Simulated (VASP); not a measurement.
# CuCl2: equation of state with PBE

CuCl2:

```
Cu Cl
1.0
     4.52065    0.00000    0.00000
     0.00000    4.52065    0.00000
     0.00000    0.00000    4.31771
Cu Cl
1 2
Cartesian
  0.0000 0.0000 0.0000
  0.0000 2.2603 0.0000
  2.2603 0.0000 0.0000
```

Measurements of this composition are mostly on another form, of space group No. 12.

| Quantity | Value |
| --- | --- |
| Program | VASP 6.6.1 |
| Task | equation of state |
| Functional | PBE |
| Potentials or basis | VASP PAW PBE potentials, release 64 (Cu, Cl) |
| Cutoff | 520 eV |
| k mesh | 6 × 6 × 6 |
| Occupations | fermi-dirac, width 0.05 eV |
| Spin | no spin polarisation |
| Further INCAR settings | ALGO = Normal; EDIFF = 1e-07; NBANDS = 20 |

```yaml
Equilibrium_volume: 29.73 Å³/atom
Bulk_modulus_at_fixed_shape_and_positions: 34 GPa
Pressure_derivative_of_the_bulk_modulus: 4.8
```

Energy against volume, from the lowest point:
| volume (Å³/atom) | energy (meV/atom) |
| --- | --- |
| 27.648 | 17.43 |
| 28.236 | 8.49 |
| 28.824 | 2.85 |
| 29.413 | 0.12 |
| 30.001 | 0.00 |
| 30.589 | 2.21 |
| 31.177 | 6.49 |

All runs of the series together: 3.8 min on 1 thread of Intel(R) Xeon(R) 6975P-C (Granite Rapids), on a shared host.

Caveat: the cell was scaled at fixed shape and fractional positions, which overstates the stiffness of a crystal with free parameters, most of all of layers and chains; this functional lacks dispersion, which binds the layers, so the pressure and a relaxed spacing across them are unreliable; the run has no spin polarisation.
